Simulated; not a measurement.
Space group I4/mmm (No. 139). a = 3.390 Å, b = 3.390 Å, c = 4.785 Å, α = 90.00°, β = 90.00°, γ = 90.00°
```
atom site symmetry x y z
  In    2a     4/mmm  0.0000  0.0000  0.0000
```

Equation of state of this In structure (not necessarily the ground state), with shape and atoms relaxed at each volume where symmetry leaves them free. It has no gap at any of these volumes. These are results of DFT PBE, scalar-relativistic, plane waves, PAW, not measurements.

Cutoff 420 eV; k points 18×18×18 on the computed 1-atom cell (Γ-centred); Gaussian smearing, width 0.10 eV; no spin polarisation.

```csv
V (Å³/atom),E − E(largest V) (meV/atom),P (GPa)
24.196,31.67,6.38
25.021,4.29,4.32
25.845,-13.36,2.60
26.670,-22.93,1.17
27.495,-25.76,-0.02
28.320,-23.03,-1.01
29.145,-15.67,-1.82
30.245,0.00,-2.70
```

Q: Fit a third-order Birch–Murnaghan equation to E(V).

A: V0 = 27.48 Å³/atom, B0 = 36 GPa, B0' = 5.2.

Wall times, where recorded: PBE fixed-volume relaxation (4 runs), 18 to 19 s each; PBE cell relaxation, 91 s. They ran on one thread of Arm Neoverse V1. Each time covers all that its run computed. The hosts were shared, and the program was a development build.
